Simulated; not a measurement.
# Pressure coefficients of RbCl

```cif
data_structure
_symmetry_space_group_name_H-M 'Pm-3m'
_symmetry_Int_Tables_number 221
_cell_length_a 3.9360
_cell_length_b 3.9360
_cell_length_c 3.9360
_cell_angle_alpha 90.000
_cell_angle_beta 90.000
_cell_angle_gamma 90.000
_cell_volume 60.98
loop_
_atom_site_label
_atom_site_type_symbol
_atom_site_symmetry_multiplicity
_atom_site_Wyckoff_symbol
_atom_site_fract_x
_atom_site_fract_y
_atom_site_fract_z
_atom_site_occupancy
Rb1 Rb 1 a 0.00000 0.00000 0.00000 1
Cl1 Cl 1 b 0.50000 0.50000 0.50000 1
```

The runs use the primitive cell with vectors (3.936, 0.000, 0.000), (0.000, 3.936, 0.000), (0.000, 0.000, 3.936) Å, to which the k mesh refers.

The cell is the one relaxed in the Materials Project (mp-23299), not relaxed further here; entries there can be hypothetical.

The calculation used an electronic-structure code, DFT, r2SCAN, all-electron LAPW, scalar-relativistic.

Numerical set-up: a Γ-centred 6×6×6 k mesh, Fermi–Dirac smearing of 0.03 eV, basis error target 1 meV/atom, no spin polarisation.

The cell is scaled evenly with fractional coordinates held. Semilocal gaps are too small, but their slopes carry over better.

```json
{"V/V(cell)": "0.9405", "P (GPa)": "1.40", "gap on the k mesh (eV)": "6.065"}
{"V/V(cell)": "0.9700", "P (GPa)": "0.61", "gap on the k mesh (eV)": "5.901"}
{"V/V(cell)": "1.0000", "P (GPa)": "-0.06", "gap on the k mesh (eV)": "5.747"}
{"V/V(cell)": "1.0300", "P (GPa)": "-0.61", "gap on the k mesh (eV)": "5.605"}
```

(1) From the rows at 0.9700 and 1.0300, what is the bulk modulus at the cell's volume?

(2) What are the gap's volume deformation potential and pressure coefficient?

(3) Predict the row at V/V(cell) = 1.0600. How far is a linear estimate of P off?

Answers

(1) B = −ΔP/Δln V = −[(-0.61) − (0.61)]/0.06002 = 20.3 GPa.

(2) dEg/dln V = (5.605 − 5.901)/0.06002 = -4.93 eV, and dEg/dP = −(dEg/dln V)/B = 243 meV/GPa: pressure widens the gap.

(3) P = -1.08 GPa, gap 5.475 eV. The linear estimate P(cell) − B ln(V/V(cell)) = -1.24 GPa misses by 0.16 GPa, since the modulus falls on expansion.

Cost: 5 timed runs behind this (inputs of 2 atoms) took 5 to 12 s of wall time each (median 5 s), on one thread of Arm Neoverse V2. Launch command: `dft run input.yaml --threads 1 --pin off --max-ram 2048MiB --backend cpu --events-out ev --progress --plain --runs-dir out`. The hosts were shared with other jobs. The program was a development build.
